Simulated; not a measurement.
# TePt (R-3m) in the unnamed code: settings compared

Aim: see how the results for TePt move with the level of theory and the settings. Levels: HSE06, HSE03. Tasks: band structure.

All numbers are computed with the unnamed code; they aren't measurements. Logs are shortened: lines on timing, memory, paths and dates and some standing lists are left out, and cuts for length are marked.

### 1 The crystal as given

Symmetry: R-3m, No. 166, trigonal system. Conventional cell: a = 3.963 Å, b = 3.963 Å, c = 19.983 Å, α = 90.00°, β = 90.00°, γ = 120.00°. Pt (site symmetry 3m) has 3 Te at 2.59 Å and 3 Pt at 2.72 Å as nearest neighbours. Te (site symmetry 3m) has 3 Pt at 2.59 Å as nearest neighbours.

### 2 Band structure, HSE06

input.yaml reads:

```yaml
crystal:
  lattice:
    - [1.9815661262, 1.1440577364, 6.6610334788]
    - [-1.9815661262, 1.1440577364, 6.6610334788]
    - [0.0, -2.2881154728, 6.6610334788]
  atoms:
    - { symbol: Pt, position: [0.1296666667, 0.1296666667, 0.1296666667] }
    - { symbol: Pt, position: [0.8703333333, 0.8703333333, 0.8703333333] }
    - { symbol: Te, position: [0.402, 0.402, 0.402] }
    - { symbol: Te, position: [0.598, 0.598, 0.598] }
hamiltonian:
  xc: hse06
  pseudopotentials: { kind: paw }
kpoints:
  mp_grid: { grid: [4, 4, 4] }
  band_path:
    path:
      - [[0.0, 0.0, 0.0], [0.5, 0.0, 0.0], [0.5, 0.1863329093, -0.1863329093]]
      - [[0.8136670907, 0.5, 0.1863329093], [0.5, 0.5, 0.5], [0.0, 0.0, 0.0], [0.3431664546, 0.0, -0.3431664546]]
      - [[0.6568335454, 0.3431664546, 0.0], [0.5, 0.5, 0.0], [0.6568335454, 0.6568335454, 0.1863329093], [0.5, 0.5, 0.5]]
      - [[0.5, 0.0, 0.0], [0.8136670907, 0.3431664546, 0.3431664546]]
    npoints: 4
scf:
  occupations: { method: fermi_dirac, width: 0.05 }
  n_extra_bands: 10
output:
  forces: true
  stress: true
  eigenvalues: true
  fatbands: false
```

Potentials or basis: unnamed-code PAW.

On the command line:

```sh
dft run input.yaml --threads 2 --pin off --max-ram 5632MiB --backend cpu --events-out ev --progress --plain --runs-dir out
```

What it wrote:

```text
Warning: output.stress: scf.convergence.dr2_threshold = 1e-7 eV (the SCF's general default) is looser than the 4e-10 eV advised for a printed stress (1e-10 eV for each atom of the cell: 4). What an SCF threshold leaves in a stress goes as its square root, and in the free energy as the threshold itself, and one threshold admits the most on a small cell: of the crystals measured, under no hybrid functional and no lock of the moments, on runs that ended without the residual-converged pass, on stresses that held no estimate of that error, the worst erred by over 100 MPa in a component at 1e-7 eV an atom and by under 5 at 1e-10. Set scf.convergence.dr2_threshold to 4e-10 eV or tighter. The threshold is an SCF's pass mark: one that does not reach it within its budget of iterations ends unconverged, or closes short of it on a stop that the run arms, and scf.convergence.dr2_threshold's page says what that costs each kind of run
Warning: output.stress: scf.exx.energy_threshold = 1e-6 eV is looser than the 4e-8 eV advised for a stress under a hybrid functional (1e-8 eV for each atom of the cell: 4). Every SCF of the exchange loop can meet its threshold on dr2 while the loop round them stops early: no threshold on dr2 bounds what that leaves in the stress. Set scf.exx.energy_threshold to 4e-8 eV or tighter. The threshold is the loop's pass mark: a loop that does not reach it within its budget of cycles ends unconverged, and scf.exx.energy_threshold's page has the law
Warning: RAYON_NUM_THREADS=2 ignored (pool sized by the plan → 2); use --threads N
basis.fft_grid_basis auto: the FFT boxes are laid along the combinations [[1, 0, -1], [0, 1, -1], [0, 0, 1]] of the cell's own vectors, 3.963, 3.963 and 7.043 Å long. The dense box has 27×27×48 points. Along the cell's own vectors, as sized, it would have 48×48×48, 3.16 times as many. Of the 12 symmetry operations that the crystal satisfies within crystal.symmetry.tolerance (time reversal apart; of a slab, those that keep its plane) the dense box along the cell's own vectors carries 12, and the one as laid loses 8 of those. basis.fft_grid_basis: typed keeps the cell's own vectors: state it where this run's energies or levels are differenced outside the engine with another run's, or held beside a run that keeps those vectors.
scf.n_extra_bands = 10 over 34 filled bands (N_el = 68.0): the run solves 44 bands
Engine: dft, x86_64-unknown-linux-gnu
Pseudopotentials: kind: paw
Pseudopotential: Pt, paw, valence charge 18, recommended cutoff 420 eV (normal), Pt.paw
Pseudopotential: Te, paw, valence charge 16, recommended cutoff 420 eV (normal), Te.paw
Functional definition: HSE06
  parameter a = 0.25
  parameter omega = 0.11/bohr
  exchange = pbe_x - a*pbe_x_sr(omega) + a*exact_x_sr(omega)
  correlation = pbe_c
Crystal: 4 atoms, lattice volume = 90.604 Å³
Basis set: ecut = 420 eV, 1775 PW (Γ), FFT grids on a1−a3, a2−a3, a3, exchange–correlation on 54×54×96 points (8 copies of the dense FFT grid, shifted against one another)
Bands: 44, of which v1, the nominal top of the filled ones, is band 34 counted from 1 (33 counted from 0)
Symmetry: 12 space group operations
Space group: R-3m (ITA 166), of the structure as read, at distance tolerance 4.5e-5 Å
k-points: 13 of 64
Non-local potential: Pt, projectors of the file, l = 0: 3, l = 1: 2, l = 2: 2, l = 3: 1
Non-local potential: Te, projectors of the file, l = 0: 2, l = 1: 2, l = 2: 2, l = 3: 2
PAW form: soft (Blöchl's): semilocal exchange-correlation on the pseudo side does not see the compensation charge
PAW frozen core: Pt, regenerated for the run's functional, and the local potential with it (the file was generated under x = pbe(κ = 0.804, μ = 0.2195149727645171), c = pbe(β = 0.06672455060314922))
PAW frozen core: Te, regenerated for the run's functional, and the local potential with it (the file was generated under x = pbe(κ = 0.804, μ = 0.2195149727645171), c = pbe(β = 0.06672455060314922))
PAW one-centre angular grid: Pt, 590 points (default); XC on 64 Gauss nodes
PAW one-centre angular grid: Te, 590 points (default); XC on 64 Gauss nodes
Initial density: superposition of atomic densities (neutral atoms: chi_scale 0, normalization atom), corrected by the library's trained network
Initial wavefunctions: pseudopotential atomic-orbital guess
Functional: x = pbe(κ = 0.804, μ = 0.2195149727645171), c = pbe(β = 0.06672455060314922), warm-up for x = pbe(κ = 0.804, μ = 0.2195149727645171) + 0.25 (exact − pbe) at short range (hse, ω = 0.20786987370883472 Å⁻¹), c = pbe(β = 0.06672455060314922); HSE06 as pw.x's `hse` composes it (authors' and Libxc's form: `xc: wpbeh`)
SCF iter   1: F=—  HF=-39007.197993 eV  |F-HF|=—  |Δ(HF+E_count)|=         —  Δρ=5.70e-3  dr2=2.47e-2  ethr=1.77e-3  ⟨swp⟩=11.5  Hψ=2500  notcnv=0
preconditioner: auto → none  [insulator: Δε(μ)=0.183 eV  Ē_g=10.220 eV  σ=0.050 eV  W_gap=0.72  n_scr=28 (ndim 8)  ℏωp=22.1 eV  f_vac=0.021  D(μ)=1.76/eV (n_scr^D=8)]
SCF iter   2: F=—  HF=-39007.200183 eV  |F-HF|=—  |Δ(HF+E_count)|=   2.19e-3  Δρ=4.30e-3  dr2=3.71e-2  ethr=3.63e-5  ⟨swp⟩=4.5  Hψ=1536  notcnv=0  defer=6
SCF iter   3: F=—  HF=-39007.196457 eV  |F-HF|=—  |Δ(HF+E_count)|=   3.73e-3  Δρ=2.08e-3  dr2=1.21e-2  ethr=3.63e-5  ⟨swp⟩=3.5  Hψ=1414  notcnv=0  defer=1
iter 4 solved again at ethr=1.24e-6 eV; its pass at ethr=1.78e-5 eV (dr2=8.44e-4 eV) is discarded
SCF iter   4: F=—  HF=-39007.194936 eV  |F-HF|=—  |Δ(HF+E_count)|=   1.52e-3  Δρ=9.12e-4  dr2=8.36e-4  ethr=1.24e-6  ⟨swp⟩=2.4  Hψ=2056  notcnv=0
SCF iter   5: F=—  HF=-39007.194919 eV  |F-HF|=—  |Δ(HF+E_count)|=   1.67e-5  Δρ=2.57e-4  dr2=4.12e-5  ethr=1.23e-6  ⟨swp⟩=3.0  Hψ=1047  notcnv=0
SCF iter   6: F=—  HF=-39007.194944 eV  |F-HF|=—  |Δ(HF+E_count)|=   2.49e-5  Δρ=5.36e-5  dr2=1.15e-6  ethr=6.06e-8  ⟨swp⟩=3.0  Hψ=1225  notcnv=0
SCF iter   7: F=—  HF=-39007.194946 eV  |F-HF|=—  |Δ(HF+E_count)|=   1.77e-6  Δρ=1.11e-5  dr2=6.21e-8  ethr=1.69e-9  ⟨swp⟩=3.1  Hψ=1334  notcnv=0
SCF iter   8: F=—  HF=-39007.194946 eV  |F-HF|=—  |Δ(HF+E_count)|=   7.12e-8  Δρ=2.55e-6  dr2=4.12e-9  ethr=9.14e-11  ⟨swp⟩=3.0  Hψ=1306  notcnv=0
SCF iter   9: F=-39007.194946 eV  HF=-39007.194946 eV  |F-HF|=2.91e-11  |Δ(HF+E_count)|=   2.46e-9  Δρ=5.43e-7  dr2=3.33e-10  ethr=6.06e-12  ⟨swp⟩=3.0  Hψ=1299  notcnv=0
SCF 1 converged in 9 iterations: F = -39007.194946 eV  dr2 = 3.33e-10
Initial density: handed on by an earlier stage of this run
Initial wavefunctions: those handed on with the density
Functional: x = pbe(κ = 0.804, μ = 0.2195149727645171) + 0.25 (exact − pbe) at short range (hse, ω = 0.20786987370883472 Å⁻¹), c = pbe(β = 0.06672455060314922); HSE06 as pw.x's `hse` composes it (authors' and Libxc's form: `xc: wpbeh`)
Exchange kernel: α = 0.2500, screened, ω = 0.2079 Å⁻¹, Wigner–Seitz truncation, v(0) = 1035.1315 eV·Å³, q-mesh 4×4×4, nearest image of the exchange supercell L = 15.85 Å, pair-density grid 24×24×45, without the augmentation charges, whose exchange is taken in its separable form by FFT convolution over the k-point mesh (the finest that the files' search goes to), smooth part of the exact exchange by density-matrix convolution
Frozen-core exchange: fock
iter 1 solved again at ethr=1.98e-4 eV; its pass at ethr=1.00e-1 eV (dr2=1.34e-1 eV) is discarded
SCF iter   1: F=—  HF=-39020.722479 eV  |F-HF|=—  |Δ(HF+E_count)|=         —  Δρ=9.11e-3  dr2=1.49e-1  ethr=1.98e-4  ⟨swp⟩=3.9  Hψ=2412  notcnv=0
preconditioner: auto → none  [insulator: Δε(μ)=0.212 eV  Ē_g=11.670 eV  σ=0.050 eV  W_gap=0.78  n_scr=28 (ndim 8)  ℏωp=22.1 eV  f_vac=0.017  D(μ)=1.15/eV (n_scr^D=2)]
SCF iter   2: F=—  HF=-39020.747926 eV  |F-HF|=—  |Δ(HF+E_count)|=   2.54e-2  Δρ=1.07e-2  dr2=3.19e-1  ethr=1.98e-4  ⟨swp⟩=4.0  Hψ=1521  notcnv=0  recentre
SCF iter   3: F=—  HF=-39020.694198 eV  |F-HF|=—  |Δ(HF+E_count)|=   5.37e-2  Δρ=3.46e-3  dr2=7.75e-3  ethr=1.98e-4  ⟨swp⟩=3.7  Hψ=1426  notcnv=0
SCF iter   4: F=—  HF=-39020.705032 eV  |F-HF|=—  |Δ(HF+E_count)|=   1.08e-2  Δρ=1.73e-3  dr2=1.22e-3  ethr=9.14e-6  ⟨swp⟩=3.1  Hψ=1323  notcnv=0
SCF iter   5: F=—  HF=-39020.704715 eV  |F-HF|=—  |Δ(HF+E_count)|=   3.17e-4  Δρ=4.62e-4  dr2=1.28e-4  ethr=1.58e-6  ⟨swp⟩=3.0  Hψ=1137  notcnv=0
SCF iter   6: F=—  HF=-39020.705077 eV  |F-HF|=—  |Δ(HF+E_count)|=   3.62e-4  Δρ=3.41e-4  dr2=1.49e-4  ethr=7.66e-8  ⟨swp⟩=4.0  Hψ=1543  notcnv=0
SCF iter   7: F=-39020.705047 eV  HF=-39020.705048 eV  |F-HF|=4.18e-7  |Δ(HF+E_count)|=   2.87e-5  Δρ=7.13e-5  dr2=2.37e-6  ethr=7.66e-8  ⟨swp⟩=3.0  Hψ=1141  notcnv=0
SCF 2 stopped early in 7 iterations: F = -39020.705047 eV  dr2 = 2.37e-6
  Residual-converged pass: ⟨swp⟩=4.1  Hψ=1650  notcnv=0  max |occ|·‖R‖ = 5.2e-6 eV (tolerance 6.7e-6 eV)  dr2=2.35e-6  dr2_onsite=1.77e-7  max |Δocc| = 2.7e-9
hybrid outer 1: dexx = +1.398e-2 eV, tail = 1.36e-4 eV
Exchange kernel: α = 0.2500, screened, ω = 0.2079 Å⁻¹, Wigner–Seitz truncation, v(0) = 1035.1315 eV·Å³, q-mesh 4×4×4, nearest image of the exchange supercell L = 15.85 Å, pair-density grid 24×24×45, without the augmentation charges, whose exchange is taken in its separable form by FFT convolution over the k-point mesh (the finest that the files' search goes to), smooth part of the exact exchange by density-matrix convolution
Frozen-core exchange: fock
SCF iter   1: F=—  HF=-39020.705153 eV  |F-HF|=—  |Δ(HF+E_count)|=         —  Δρ=9.80e-5  dr2=4.36e-6  ethr=1.00e-6  ⟨swp⟩=4.4  Hψ=1302  notcnv=0
preconditioner: auto → none  [insulator: Δε(μ)=0.253 eV  Ē_g=11.609 eV  σ=0.050 eV  W_gap=0.85  n_scr=28 (ndim 8)  ℏωp=22.1 eV  f_vac=0.017  D(μ)=0.80/eV (n_scr^D=2)]
SCF iter   2: F=—  HF=-39020.705152 eV  |F-HF|=—  |Δ(HF+E_count)|=   6.75e-7  Δρ=3.02e-5  dr2=3.76e-7  ethr=6.05e-9  ⟨swp⟩=3.0  Hψ=1348  notcnv=0
SCF iter   3: F=—  HF=-39020.705153 eV  |F-HF|=—  |Δ(HF+E_count)|=   7.96e-7  Δρ=1.06e-5  dr2=1.03e-7  ethr=3.45e-10  ⟨swp⟩=3.8  Hψ=1452  notcnv=0  defer=1
SCF iter   4: F=—  HF=-39020.705153 eV  |F-HF|=—  |Δ(HF+E_count)|=   2.27e-8  Δρ=2.68e-6  dr2=6.22e-9  ethr=1.30e-10  ⟨swp⟩=3.0  Hψ=1128  notcnv=0
SCF iter   5: F=—  HF=-39020.705153 eV  |F-HF|=—  |Δ(HF+E_count)|=   2.25e-8  Δρ=2.05e-6  dr2=2.74e-9  ethr=3.20e-12  ⟨swp⟩=4.2  Hψ=1695  notcnv=0
SCF iter   6: F=—  HF=-39020.705153 eV  |F-HF|=—  |Δ(HF+E_count)|=  6.26e-10  Δρ=3.27e-7  dr2=2.64e-10  ethr=3.20e-12  ⟨swp⟩=2.9  Hψ=1043  notcnv=0
SCF iter   7: F=-39020.705153 eV  HF=-39020.705153 eV  |F-HF|=1.31e-10  |Δ(HF+E_count)|=   1.09e-9  Δρ=4.29e-7  dr2=1.61e-10  ethr=1.73e-12 (applied; sched 1.00e-12)  ⟨swp⟩=3.0  Hψ=1111  notcnv=0
SCF 3 converged in 7 iterations: F = -39020.705153 eV  dr2 = 1.61e-10
  Residual-converged pass: ⟨swp⟩=3.2  Hψ=1218  notcnv=0  max |occ|·‖R‖ = 2.5e-7 eV (tolerance 2.7e-7 eV)  dr2=1.64e-10  dr2_onsite=3.39e-12  max |Δocc| = 1.1e-13
hybrid outer 2: dexx = +1.494e-6 eV, tail = 4.43e-8 eV, Δε = 1.96e-3 eV (about 5.55e-5 eV left of the loop's levels), ΔF = 6.56e-3 eV/Å (tail 8.79e-4)
NSCF: frozen V_eff on 40 k-points
hybrid SCF converged: 2 outer / 14 inner (+9 warm-up), last move |dexx| = 1.49e-6 eV, tail = 4.43e-8 eV
Stability not checked: this state was not tested for a lower state beside it, because the functional holds exact exchange (a hybrid, or Hartree-Fock), whose exchange loop this test does not read (fock_operator; see scf.lower_state_search)
Free energy (F): -39020.705154 eV
Frozen-core exchange: fock
Harris-Foulkes:  -39020.705154 eV  (|F-HF|=1.31e-10)
Internal energy: -39020.696432 eV  (E = F + TS)
E sigma→0 (E₀):  -39020.700793 eV
Entropy (-TS):   -0.008722 eV (-2.181 meV/atom)
Fermi energy:    14.300143 eV
--- Per-component energies (eV) ---
  E_band       = -1075.599465
  E_kinetic    = 1640.943651
  E_local      = -6980.907658  (includes V_loc(G=0)·N_el)
  E_nonlocal   = -221.105652
  E_hartree    = 3398.928763
  E_xc         = -618.488536
  E_vxc        = -648.384100  (∫ρ·V_xc dr)
  E_exx        = -218.439437  (= α·E_x^exact, valence–valence)
  E_paw        = -28184.299801  (= ΣΔE_a)
  E_vpaw       = -1227.125189  (= ΣTr[D̂ρ^β])
  E_aug_tail   = -0.000036  (compensation charges beyond the density's cutoff)
  E_ewald      = -7832.910720
  E_core_change = -4.417005  (= ΣΔE_core)
  E_smearing   = -0.008722  (= −TS)
  E_closure    = 0.000000  (closes the sum)
  Σ components = -39020.705154   (vs F -39020.705154, Δ=7.28e-12)
--- Forces (eV/Å), atoms counted from 1 ---
  atom   1  Pt     0.00000000     0.00000000     0.28646759
  atom   2  Pt     0.00000000    -0.00000000    -0.28646759
  atom   3  Te     0.00000000     0.00000000    -0.13847598
  atom   4  Te     0.00000000    -0.00000000     0.13847598
  max |Σ_I F_I| component: 1.11e-16 eV/Å
--- Stress (GPa, compression-positive) ---
        0.628640       0.000000       0.000000
        0.000000       0.628640       0.000000
        0.000000       0.000000       0.657385
  P = ⅓ Tr σ = 0.6382 GPa (6.382 kbar)
--- Band table (eV; the first three rows and the last of 13) ---
  k-point 0: bands = ["-88.5309", "-88.5043", "-41.6076", "-41.6076", "-41.4437", "-41.4437", "-41.4158", "-41.2853", "-25.7212", "-25.7212", "-25.7176", "-25.7176", "-25.6872", "-25.6872", "-25.6841", "-25.6841", "-25.6750", "-25.6728", "-0.4163", "1.3412", "6.6932", "7.9812", "7.9812", "8.5325", "8.5325", "8.9564", "10.6624", "10.6624", "11.4743", "11.4743", "11.8742", "15.2164", "15.2164", "15.2878", "16.0667", "17.6993", "17.6993", "19.5964", "21.0375", "21.3616", "21.3616", "22.9880", "23.1949", "23.1949"]
  k-point 1: bands = ["-88.5275", "-88.5077", "-41.6154", "-41.6048", "-41.5015", "-41.4361", "-41.3587", "-41.2879", "-25.7212", "-25.7194", "-25.7181", "-25.7153", "-25.6887", "-25.6875", "-25.6847", "-25.6826", "-25.6736", "-25.6712", "0.2461", "1.5724", "7.1389", "7.6327", "8.1553", "8.6729", "9.1521", "9.3604", "9.9394", "10.0213", "11.2704", "11.3303", "11.7792", "12.3891", "13.6473", "14.6757", "15.7607", "16.3603", "18.2767", "19.3822", "20.3458", "21.8124", "22.7800", "23.1279", "23.3108", "24.6616"]
  k-point 2: bands = ["-88.5220", "-88.5132", "-41.6224", "-41.5990", "-41.5350", "-41.4291", "-41.3212", "-41.2977", "-25.7210", "-25.7190", "-25.7175", "-25.7130", "-25.6902", "-25.6876", "-25.6853", "-25.6812", "-25.6721", "-25.6697", "1.1838", "1.7692", "6.9650", "7.0411", "8.5953", "9.1918", "9.2878", "9.6949", "10.3689", "10.5474", "10.8150", "10.9715", "11.0081", "11.6791", "11.7073", "13.1325", "14.6962", "15.9609", "16.8118", "18.8687", "19.7621", "23.8044", "24.3027", "24.3450", "24.9896", "24.9900"]
  k-point 12: bands = ["-88.5308", "-88.5044", "-41.6076", "-41.6076", "-41.4438", "-41.4438", "-41.4154", "-41.2855", "-25.7213", "-25.7213", "-25.7176", "-25.7176", "-25.6879", "-25.6879", "-25.6833", "-25.6833", "-25.6758", "-25.6720", "0.2304", "0.3649", "7.8942", "8.0118", "8.0118", "8.4783", "8.4783", "8.9296", "10.6661", "10.6661", "11.4833", "11.4833", "12.0409", "12.2971", "15.8382", "15.8382", "16.6738", "16.6738", "18.4739", "19.6337", "19.6625", "21.8393", "21.8393", "23.5291", "23.5291", "24.3415"]
```

Wall time 4.9 min (2 threads of Intel Xeon Platinum 8488C (Sapphire Rapids), shared host); peak memory 1.7 GiB.

What came out:

| Property | Result |
| --- | --- |
| Free energy | -39020.7052 eV |
| Pressure | 0.6 GPa |
| Largest force | 0.286 eV/Å |
| Band gap on the k mesh | none (metal or under the smearing width) |

Forces on the atoms (eV/Å):
```
Pt   0.000  0.000  0.286
Pt   0.000  0.000 -0.286
Te   0.000  0.000 -0.138
Te   0.000  0.000  0.138
```

Levels at the corners of the path, in eV from the Fermi level:
```
point  band 31  band 32  band 33  band 34  band 35  band 36  band 37  band 38
    Γ    -2.43     0.92     0.92     0.99     1.77     3.40     3.40     5.30
    L    -3.29    -2.62    -2.59    -1.17     0.40     1.66     2.51     4.57
   B1    -3.16    -2.73    -1.72    -1.60    -0.58     1.48     4.01     4.07
    B    -3.16    -2.73    -1.72    -1.60    -0.58     1.48     4.01     4.07
    Z    -2.26    -2.00     1.54     1.54     2.37     2.37     4.17     5.33
    Γ    -2.43     0.92     0.92     0.99     1.77     3.40     3.40     5.30
    X    -3.18    -2.74    -2.11    -1.09    -0.98     1.55     3.69     4.78
    Q    -3.18    -2.74    -2.11    -1.09    -0.98     1.55     3.69     4.78
    F    -3.13    -2.51    -1.93    -1.47    -1.39     3.00     4.54     5.45
   P1    -2.91    -2.49    -1.83    -1.76    -0.89     2.69     3.43     5.47
    Z    -2.26    -2.00     1.54     1.54     2.37     2.37     4.17     5.33
    L    -3.29    -2.62    -2.59    -1.17     0.40     1.66     2.51     4.57
    P    -2.91    -2.49    -1.83    -1.76    -0.89     2.69     3.43     5.47
```

Caveat: the k mesh is coarse (spacing up to 0.46 Å⁻¹), so the values aren't converged, least of all with exact exchange; spin-orbit coupling is left out, which moves the levels of the heavy elements; the PAW data sets come from PBE, with cores solved anew for the run's functional, which leaves a small shift of forces and pressure; the thresholds are loose for stress.

[end of part 1 of 2]
